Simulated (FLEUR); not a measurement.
## FeSi2 (Linzhiite) in FLEUR: convergence with fermiSmearingEnergy

The system is FeSi2 (Linzhiite).

```
Fe Si
1.0
     2.68400    0.00000    0.00000
     0.00000    2.68400    0.00000
     0.00000    0.00000    5.12800
Fe Si
1 2
Cartesian
  -0.0445 -0.0251 -0.0213
  1.3811 1.3652 3.7607
  1.3138 1.3145 1.3726
```

The cell isn't the ideal one: atoms moved at random.

* Program: FLEUR MaX-R8.1 (later development tree)
* Task: convergence study
* Functional: LDA
* Potentials or basis: all-electron
* Basis: FLAPW
* Kmax: 5.36 1/bohr
* k mesh: 4 × 4 × 2
* Occupations: fermi-dirac, width 0.4 eV
* Spin: collinear spin, ferromagnetic start
* Starting moments: [3.0, 0.0, 0.0] μB

These are the settings of the first run; the series varies fermiSmearingEnergy, with any setting tied to it.

Hardware: 1 thread of Arm Neoverse V2 (shared host).

| fermiSmearingEnergy | energy less the tightest run, at zero smearing (meV/atom) | largest force (eV/Å) | largest site moment (μB) | SCF cycles | CPU time (s) | peak memory (GiB) |
| --- | --- | --- | --- | --- | --- | --- |
| 0.4 eV | -10.96 | 0.873 | 0.00 | 34 | 870 | 0.35 |
| 0.3 eV | -10.49 | 0.825 | 0.00 | 36 | 940 | 0.35 |
| 0.2 eV | timed out after 1100 s | - | - | - | - | - |
| 0.1 eV | timed out after 1100 s | - | - | - | - | - |
| 0.05 eV | timed out after 1100 s | - | - | - | - | - |
| 0.025 eV | 0.00 | 0.845 | 0.37 | 34 | 1000 | 0.35 |
| 0.01 eV | timed out after 680 s | - | - | - | - | - |

Not settled before the last step: the energy (to 1 meV/atom), the largest force (to 0.005 eV/Å), the largest site moment (to 0.02 μB). Narrower smearing needs a denser k mesh, so at a fixed mesh the narrowest width isn't the most accurate. The tightest run that finished is the yardstick and may itself not be fully converged.

Caveat, for the tightest run too: the k mesh is coarse (spacing up to 0.61 Å⁻¹), so the values aren't converged.
